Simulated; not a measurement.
## Li2MnSiO4: checking an input

The cell (16 atoms) is Li2MnSiO4 as an experimental structure (space group Pmn2_1). Source: COD entry 2236685; it may be a high-temperature, high-pressure or metastable form.

All numbers below come from DFT, r2SCAN, PAW, plane waves, scalar-relativistic.

```yaml
crystal:
  lattice:
    - [6.3133, 0.0, 0.0]
    - [0.0, 5.3677, 0.0]
    - [0.0, 0.0, 4.9685]
  atoms:
    - { symbol: Li, position: [0.7503, 0.8312, 0.995] }
    - { symbol: Li, position: [0.7497, 0.1688, 0.495] }
    - { symbol: Li, position: [0.2497, 0.8312, 0.995] }
    - { symbol: Li, position: [0.2503, 0.1688, 0.495] }
    - { symbol: Mn, position: [0.5, 0.33172, 0.9968], spin: 4.5 }
    - { symbol: Mn, position: [0.0, 0.66828, 0.4968], spin: 4.5 }
    - { symbol: Si, position: [0.0, 0.3209, 0.9851] }
    - { symbol: Si, position: [0.5, 0.6791, 0.4851] }
    - { symbol: O, position: [0.5, 0.6868, 0.1569] }
    - { symbol: O, position: [0.0, 0.3132, 0.6569] }
    - { symbol: O, position: [0.5, 0.3867, 0.5804] }
    - { symbol: O, position: [0.0, 0.6133, 0.0804] }
    - { symbol: O, position: [0.7887, 0.1799, 0.0979] }
    - { symbol: O, position: [0.7113, 0.8201, 0.5979] }
    - { symbol: O, position: [0.2113, 0.1799, 0.0979] }
    - { symbol: O, position: [0.2887, 0.8201, 0.5979] }
magnetization:
  spin_polarized: true
hamiltonian:
  xc: r2scan
  pseudopotentials: { kind: paw }
basis:
  ecutwfc: 500
kpoints:
  mp_grid: { grid: [2, 3, 3] }
scf:
  occupations: { method: fermi_dirac, width: 0.02 }
  lower_state_search: "off"
  n_extra_bands: 1
  max_iter: 100
output:
  forces: true
  stress: true
```

A semilocal functional without U tends to delocalise d and f electrons, and can give a metal where the real compound is an insulator. Gaps of semilocal functionals run low against measured ones. Only one magnetic start was run, with no search, so the state need not be the lowest.

The run was started with:
```sh
dft run input.yaml --threads 2 --pin off --max-ram 5120MiB --backend cpu --events-out ev --progress --plain --runs-dir out
```

Machine: 2 threads of Arm Neoverse V1, on a shared host.

Q: Does the program run this input?

A: No, it refuses it: inconsistent input (scf.n_extra_bands): n_bands = 50 cannot host the net starting moment |Σ_I m_I| = 9.0000 μB: with N_el = 98 the majority spin channel must hold (N_el + |M|)/2 = 53.5000 electrons at no more than one per band — at least 54 bands (50 bands cap the reachable moment at 2·n_bands − N_el = 2.0000 μB) [...]

Q: What has to change?

A: The setting at fault is “1 band beyond the filled ones”: with Fermi–Dirac smearing of 0.02 eV and the automatic number of bands the same cell converges in 14 iterations, ferromagnetic, site moments Mn5 4.05, Mn6 4.05 μB, total 10.00 μB per cell, a gap of 2.96 eV on the k-mesh. Changes that cure it: 12 bands beyond the filled ones (15 iterations).
